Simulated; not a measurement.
The system is Cu3N.

```
Cu N
1.0
     3.80700    0.00000    0.00000
     0.00000    3.80700    0.00000
     0.00000    0.00000    3.80700
Cu N
3 1
Cartesian
  0.0000 0.0000 1.9035
  0.0000 1.9035 0.0000
  1.9035 0.0000 0.0000
  0.0000 0.0000 0.0000
```

Program: an electronic-structure code. Alike in all runs: potentials or basis built-in PAW; no spin polarisation; cell as given; k mesh 7 × 7 × 7.

Task: Order these runs on this cell by their pressure, lowest first.
A. level r2SCAN; cutoff (eV) 500; smearing fermi-dirac 0.05 eV; points for each segment of the path 14
B. level BLYP; cutoff (eV) 420; smearing fermi-dirac 0.05 eV; points for each segment of the path 14
C. level PBE; cutoff (eV) 420; smearing gaussian 0.02 eV

Result: A (-2.0 GPa), C (1.8 GPa), B (7.7 GPa).

Caveats: the PAW data sets come from PBE, with cores solved anew for the run's functional, which leaves a small shift of forces and pressure (some runs).

Timing: 3 timed runs behind this (inputs of 4 atoms) took 4 to 15 s of wall time each, on 2 threads of Intel Xeon at 2.5 GHz (Skylake/Cascade Lake). The hosts were shared with other jobs. The program was a development build.
